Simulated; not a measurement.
Debugging a short molecular-dynamics run of ScCd, space group Pm-3m (the Python package of the program (0.2.0)).

`sccd_md.py`:
```python
# -*- coding: utf-8 -*-
'''Short molecular dynamics of ScCd.'''

import dft as az
import matplotlib.pyplot as plt
import numpy as np

XC = 'pbesol'
SIGMA = 0.15
ECUT = 420
KGRID = (1, 1, 2)
N_STEPS = 20
TEMPERATURE_K = 1200

lattice = az.Lattice.of(
    [3.526256, 0.0, 0.0],
    [0.0, 3.526256, 0.0],
    [0.0, 0.0, 3.526256],
)
sites = [
    ('Sc', [0.5, 0.5, 0.5]),
    ('Cd', [0.0, 0.0, 0.0]),
]
crystal = az.Crystal(lattice=lattice)
for symbol, position in sites:
    crystal = crystal.atom(symbol, position)

# a coarse mesh keeps each step cheap
calculation = (
    crystal.supercell(2, 2, 1).calculation()
    .functional(XC)
    .occupations(az.OccupationsMethod.FERMI_DIRAC, width=SIGMA)
    .basis(ECUT)
    .kpoints(*KGRID)
    .md('npt_langevin', steps=N_STEPS, temperature=TEMPERATURE_K, friction=0.02, pressure=0, initial_velocities='maxwell_boltzmann', seed=438)
)
steps = []


def follow(event):
    if event['event'] != 'md_step':
        return
    row = event['data']
    steps.append(row)
    print(f't = {row["time_fs"]:6.1f} fs  E_pot = {row["lagrangian_ev"]:.4f} eV  E_kin = {row["e_kin_ev"]:.4f} eV  T = {row["temperature_k"]:7.1f} K')


res = calculation.session().plan(threads=1).execute(on_event=follow)
data = res.report

temperature = np.array([s['temperature_k'] for s in steps])
print(f'mean temperature of the second half {temperature[len(steps) // 2 :].mean():.1f} K')

kept = np.array([s['conserved_ev'] for s in steps], float)
print(f'conserved quantity (thermostat and barostat terms included) drifts by {1000 * (kept[-1] - kept[0]) / len(res.lattice.sites):+.3f} meV/atom')

print('last positions (A) and velocities (A/fs)')
for site, xyz, vel in zip(res.lattice.sites, steps[-1]['positions_ang'], steps[-1]['velocities_ang_fs']):
    print(f'{site.symbol:2s}', ' '.join(f'{v:8.4f}' for v in xyz), ' ', ' '.join(f'{v:9.5f}' for v in vel))

time = [s['time_fs'] for s in steps]
fig, ax = plt.subplots(figsize=(5, 3))
ax.plot(time, [s['lagrangian_ev'] - steps[0]['lagrangian_ev'] for s in steps], label='potential')
ax.plot(time, [s['e_kin_ev'] for s in steps], label='kinetic')
ax.set(xlabel='time (fs)', ylabel='energy (eV)')
ax.legend()
fig.tight_layout()
fig.savefig('md.png', dpi=100)
```

Output of `python sccd_md.py`:
```text
Traceback (most recent call last):
  File "sccd_md.py", line 35, in <module>
    .md('npt_langevin', steps=N_STEPS, temperature=TEMPERATURE_K, friction=0.02, pressure=0, initial_velocities='maxwell_boltzmann', seed=438)
     ~~^^^^^^^^^^^^^^^^^^^^^^^^^^^^^^^^^^^^^^^^^^^^^^^^^^^^^^^^^^^^^^^^^^^^^^^^^^^^^^^^^^^^^^^^^^^^^^^^^^^^^^^^^^^^^^^^^^^^^^^^^^^^^^^^^^^^^^^
TypeError: MdStep.md() missing 1 required keyword-only argument: 'timestep'
```

What is wrong, and how is it mended?

The fault: timestep left out. The change:

```diff
--- before
+++ after
@@ -34,3 +34,3 @@
     .kpoints(*KGRID)
-    .md('npt_langevin', steps=N_STEPS, temperature=TEMPERATURE_K, friction=0.02, pressure=0, initial_velocities='maxwell_boltzmann', seed=438)
+    .md('npt_langevin', timestep=2.0, steps=N_STEPS, temperature=TEMPERATURE_K, friction=0.02, pressure=0, initial_velocities='maxwell_boltzmann', seed=438)
 )
```

With that change:

Running `python sccd_md.py` prints:
```text
DeckWarning: md: disabling space-group detection — thermal motion breaks the input geometry's symmetry, so no spatial operation reduces the k-mesh or symmetrises the density; time reversal is kept, [...]
t =    0.0 fs  E_pot = -41185.1454 eV  E_kin = 1.0858 eV  T =  1050.0 K
t =    2.0 fs  E_pot = -41185.1420 eV  E_kin = 1.1620 eV  T =  1123.7 K
t =    4.0 fs  E_pot = -41185.1326 eV  E_kin = 1.2494 eV  T =  1208.2 K
t =    6.0 fs  E_pot = -41185.1174 eV  E_kin = 0.9445 eV  T =   913.4 K
t =    8.0 fs  E_pot = -41185.0952 eV  E_kin = 0.9902 eV  T =   957.6 K
t =   10.0 fs  E_pot = -41185.0678 eV  E_kin = 0.9695 eV  T =   937.5 K
t =   12.0 fs  E_pot = -41185.0376 eV  E_kin = 1.0830 eV  T =  1047.3 K
t =   14.0 fs  E_pot = -41185.0052 eV  E_kin = 1.0074 eV  T =   974.2 K
t =   16.0 fs  E_pot = -41184.9691 eV  E_kin = 1.0053 eV  T =   972.1 K
t =   18.0 fs  E_pot = -41184.9285 eV  E_kin = 0.9029 eV  T =   873.1 K
t =   20.0 fs  E_pot = -41184.8847 eV  E_kin = 0.9214 eV  T =   891.0 K
t =   22.0 fs  E_pot = -41184.8369 eV  E_kin = 0.8649 eV  T =   836.4 K
t =   24.0 fs  E_pot = -41184.7875 eV  E_kin = 0.9067 eV  T =   876.8 K
t =   26.0 fs  E_pot = -41184.7389 eV  E_kin = 0.8315 eV  T =   804.1 K
t =   28.0 fs  E_pot = -41184.6920 eV  E_kin = 0.8799 eV  T =   850.9 K
t =   30.0 fs  E_pot = -41184.6449 eV  E_kin = 0.9289 eV  T =   898.3 K
t =   32.0 fs  E_pot = -41184.6003 eV  E_kin = 0.8607 eV  T =   832.4 K
t =   34.0 fs  E_pot = -41184.5603 eV  E_kin = 0.8912 eV  T =   861.9 K
t =   36.0 fs  E_pot = -41184.5227 eV  E_kin = 0.8293 eV  T =   802.0 K
t =   38.0 fs  E_pot = -41184.4890 eV  E_kin = 0.9689 eV  T =   937.0 K
t =   40.0 fs  E_pot = -41184.4592 eV  E_kin = 1.0632 eV  T =  1028.1 K
mean temperature of the second half 874.5 K
conserved quantity (thermostat and barostat terms included) drifts by +0.021 meV/atom
last positions (A) and velocities (A/fs)
Sc   1.6319   1.9869   1.9989     0.00284   0.00767   0.00327
Cd   0.1007   0.1164   0.0804     0.00468   0.00203   0.00800
Sc   2.0407   5.3000   1.8038    -0.00023  -0.00018  -0.00382
Cd  -0.1099   3.4800  -0.0331    -0.00259  -0.00285  -0.00204
Sc   5.4366   1.5684   1.8777     0.00092  -0.00324   0.00026
Cd   3.4615   0.0557   0.0149    -0.00165   0.00209   0.00031
Sc   5.3929   5.1337   1.7857     0.00112  -0.00573  -0.00023
Cd   3.5334   3.5548  -0.0460    -0.00235   0.00095   0.00220
```
(Warnings from the package without file and line, shortened.)

Reading the output:
- Absolute energies stand on the zero of these potentials, so only differences at equal settings mean something.
- No spin polarisation was allowed.
- For a metal this mesh is far too coarse, so the numbers only illustrate the procedure.
- A Fermi-Dirac width this large means warm electrons, whose thermal share enters the free energy.
- The structure comes from a database of computed cells and needn't be a stable or known phase.
- A small cell, a coarse mesh and a very short run: it shows the set-up and gives no equilibrium averages.
- It ran for 39 s on 1 thread of Arm Neoverse V2, on a shared host, peak memory 0.54 GiB.
